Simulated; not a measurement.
## NbRh3

```yaml
crystal:
  lattice:
    - [3.85700, 0.00000, 0.00000]
    - [0.00000, 3.85700, 0.00000]
    - [0.00000, 0.00000, 3.85700]
  atoms:
    - { symbol: Nb, position: [0.00000, 0.00000, 0.00000] }
    - { symbol: Rh, position: [0.00000, 0.50000, 0.50000] }
    - { symbol: Rh, position: [0.50000, 0.00000, 0.50000] }
    - { symbol: Rh, position: [0.50000, 0.50000, 0.00000] }
```

Atom numbers follow the list: Nb1, Rh2, Rh3, Rh4.

The cell comes from COD entry 1539040, which wasn't checked; take it as a given geometry.

Levels of theory: DFT, PBE, all-electron LAPW, scalar-relativistic; DFT, PBE, PAW with the program's default frozen-core files, scalar-relativistic.

For LAPW: a Γ-centred 9×9×9 k mesh, Fermi–Dirac smearing of 0.05 eV, basis error target 0.5 meV/atom, no spin polarisation. PAW takes a cutoff of 420 eV at this cell. The runs share mesh, smearing and spin set-up. Values come from LAPW unless marked.

```
Bader charges (from the PAW run) : Nb1 +1.40, Rh2 -0.47 e
Volume per atom                  : 14.34 Å³
```

Problem. Give the computed value. Density of states at the Fermi level (0.2 eV bin).

Solution. 2.12 states/eV per cell.

Problem. Predict this quantity. Pressure at this cell.

Solution. 7.26 GPa.

Problem. Löwdin charges (with 0.34 e of the cell spilling out of the atomic basis, so their sizes and signs hang on that basis): what does the calculation give?

Solution. Nb1 0.07, Rh2 0.09 e.

Problem. Band gap: what does the calculation give?

Solution. none: bands cross the Fermi level, a metal.

Cost: of two timed runs behind this (inputs of 4 atoms), the shorter took 20 s of wall time and the longer 82 s, on one thread (processor not recorded). The program was a development build.
